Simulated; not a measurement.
# HfPd3: reading a single point

```xyz
16
Lattice="5.5584 0.0000 0.0000 -2.7792 4.8137 0.0000 0.0000 0.0000 9.1318" Properties=species:S:1:pos:R:3 pbc="T T T"
Pd    2.7792    0.0000    0.0000
Pd    1.3896    2.4068    4.5659
Pd   -1.3896    2.4068    0.0000
Pd    2.7792    0.0000    4.5659
Pd    1.3896    2.4068    0.0000
Pd   -1.3896    2.4068    4.5659
Pd    2.7792    3.2059    2.2830
Pd   -1.3868    4.0098    6.8489
Pd    1.3924    0.8039    2.2830
Pd    0.0000    1.6078    6.8489
Pd    4.1660    0.8039    2.2830
Pd    1.3868    4.0098    6.8489
Hf   -0.0003    3.2093    2.2830
Hf    2.7789    1.6044    6.8489
Hf    0.0000    0.0000    0.0000
Hf    0.0000    0.0000    4.5659
```

Level: r2SCAN, with U_eff = 0.74 eV on Pd d (all-electron-ortho-atomic projectors), no spin polarisation; 500 eV; 7×7×4 Γ-centred mesh; fermi-dirac occupations (width 0.1 eV); the program, fixed geometry.

What does the stress say?

The pressure is 7.4 GPa (compression positive), so with the atoms held at these fractions the cell would first expand.

What do density and ELF say about some of the short contacts?

Pd–Pd at 2.77 Å: least valence density 0.30 e/Å³ and ELF 0.22 there. Pd–Hf at 2.78 Å: least valence density 0.28 e/Å³ and ELF 0.17 there. Both are smooth PAW fields, read partly inside the augmentation spheres.

Metal or insulator?

It is a metal, with about 2.3 states/eV a cell as the mean within 0.25 eV of the Fermi level.

Where is the largest force?

The largest is on Pd11 (and as large on other atoms): 0.41 eV/Å, components (-0.36, 0.21, 0.00). It makes 30° with the line to a nearest neighbour, Pd7 at 2.77 Å, pointing towards it.

Origin: a database entry at a rescaled volume. Caveats: a Hubbard term without moments, so a magnetic state may lie lower.

The run behind this (16 atoms in its input) took 5.4 min of wall time on one thread (processor not recorded). The program was a development build.
